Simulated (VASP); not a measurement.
A run of VASP 6.6.1 is set up as follows.

File INCAR:

```
PREC = Accurate ; ENCUT = 520
EDIFF = 1E-6 ; ISMEAR = -1
SIGMA = 0.05 ; LREAL = False
LASPH = True ; NELM = 80
ALGO = Normal ; ISIF = 2
LWAVE = False ; LCHARG = False
METAGGA = MS2 ; LMIXTAU = True
```

The input KPOINTS:

```
Automatic mesh
0
Gamma
  7 7 4
```

The input POSCAR:

```
InAs
1.0
    4.3113997005      0.0000000000      0.0000000000
   -2.1556998503      3.7337816665      0.0000000000
    0.0000000000      0.0000000000      7.0887855800
In As
2 2
Direct
    0.3333333333      0.6666666667      0.0005881400
    0.6666666667      0.3333333333      0.5005881400
    0.3333333333      0.6666666667      0.3749118600
    0.6666666667      0.3333333333      0.8749118600
```

Contents of KPOINTS_OPT:

```
path GMKGALHA,LM,KH
15
line-mode
reciprocal
 0.0000000000  0.0000000000  0.0000000000  G
 0.5000000000  0.0000000000  0.0000000000  M

 0.5000000000  0.0000000000  0.0000000000  M
 0.3333333333  0.3333333333  0.0000000000  K

 0.3333333333  0.3333333333  0.0000000000  K
 0.0000000000  0.0000000000  0.0000000000  G

 0.0000000000  0.0000000000  0.0000000000  G
 0.0000000000  0.0000000000  0.5000000000  A

 0.0000000000  0.0000000000  0.5000000000  A
 0.5000000000  0.0000000000  0.5000000000  L

 0.5000000000  0.0000000000  0.5000000000  L
 0.3333333333  0.3333333333  0.5000000000  H

 0.3333333333  0.3333333333  0.5000000000  H
 0.0000000000  0.0000000000  0.5000000000  A

 0.5000000000  0.0000000000  0.5000000000  L
 0.5000000000  0.0000000000  0.0000000000  M

 0.3333333333  0.3333333333  0.0000000000  K
 0.3333333333  0.3333333333  0.5000000000  H
```

Potentials or basis: VASP PAW PBE potentials, release 64 (In_d, As).

Launch:

```sh
$ cat potpaw_PBE.64/In_d/POTCAR potpaw_PBE.64/As/POTCAR > POTCAR
$ mpirun -np 1 vasp_std > vasp.out
```

(1) Predict the pressure.

(2) What does it give for the band gap along the path?

## Answers

(1) -0.4 GPa.

(2) none (metal or under the smearing width).

Caveat: the PAW data sets were made with another functional, which shifts forces and pressure a little; spin-orbit coupling is left out, which moves the levels of the heavy elements; this crystal is a semiconductor, whose small gap the functional closes, so the metal is an error of the method.

The MS2 band structure behind this (4 atoms in its input) took 6.5 min on one MPI rank of Intel Xeon 6975P-C (Granite Rapids). The host was shared with other jobs, which can slow a run.
